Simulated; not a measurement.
# BeCo under changes of volume

One of the cells (8.849 Å³/atom); the others are scaled copies at fixed shape and fractional positions:

```xyz
2
Lattice="2.6060 0.0000 0.0000 0.0000 2.6060 0.0000 0.0000 0.0000 2.6060" Properties=species:S:1:pos:R:3 pbc="T T T"
Co    1.3030    1.3030    1.3030
Be    0.0000    0.0000    0.0000
```

* Program: an electronic-structure code
* Functional: PBE
* Potentials or basis: all-electron LAPW, scalar-relativistic
* Cutoff: 298 eV (chosen from the basis error)
* Basis error allowed: 0.0005 eV/atom
* k mesh: 10 × 10 × 10
* Occupations: fermi-dirac, width 0.05 eV
* Spin: collinear spin, ferromagnetic start
* Starting moments: [2.0, 0.0] μB

```csv
volume (Å³/atom),energy over the lowest point (meV/atom),pressure (GPa),moment (μB per cell)
8.318,11.76,10.1,0.33
8.495,3.38,5.3,0.36
8.672,0.00,1.0,0.39
8.849,1.13,-2.9,0.42
9.026,6.33,-6.4,0.45
9.203,?,?,?
9.380,27.38,-12.4,0.49
```

What does the run at 9.203 Å³/atom give?

Energy over the lowest point 15.20 meV/atom; pressure -9.5 GPa; moment 0.47 μB per cell.

Worked out: A Birch-Murnaghan fit of order 3 (a polynomial in V^(-2/3)) to the other rows has its minimum at 8.71 Å³/atom with B0 = V·E''(V) = 196 GPa and B' = 4.1. It gives 15.20 meV/atom at 9.203 Å³/atom, against the run's 15.20, and -dE/dV = -9.6 GPa, against -9.5. A straight line through the other rows of the moment, of slope 0.153 μB per Å³/atom, gives 0.47 μB, against the run's 0.47.

Energies are extrapolated to zero smearing.

Timing: 7 timed runs behind this (PBE single point; inputs of 2 atoms) took 23 to 26 s of wall time each (median 25 s), on 2 threads of Intel Xeon at 2.5 GHz (Skylake/Cascade Lake). Launch command: `dft run input.yaml --threads 2 --pin off --max-ram 6144MiB --backend cpu --events-out ev --progress --plain --runs-dir out`. The hosts were shared, so the times are rough. The program was a development build.
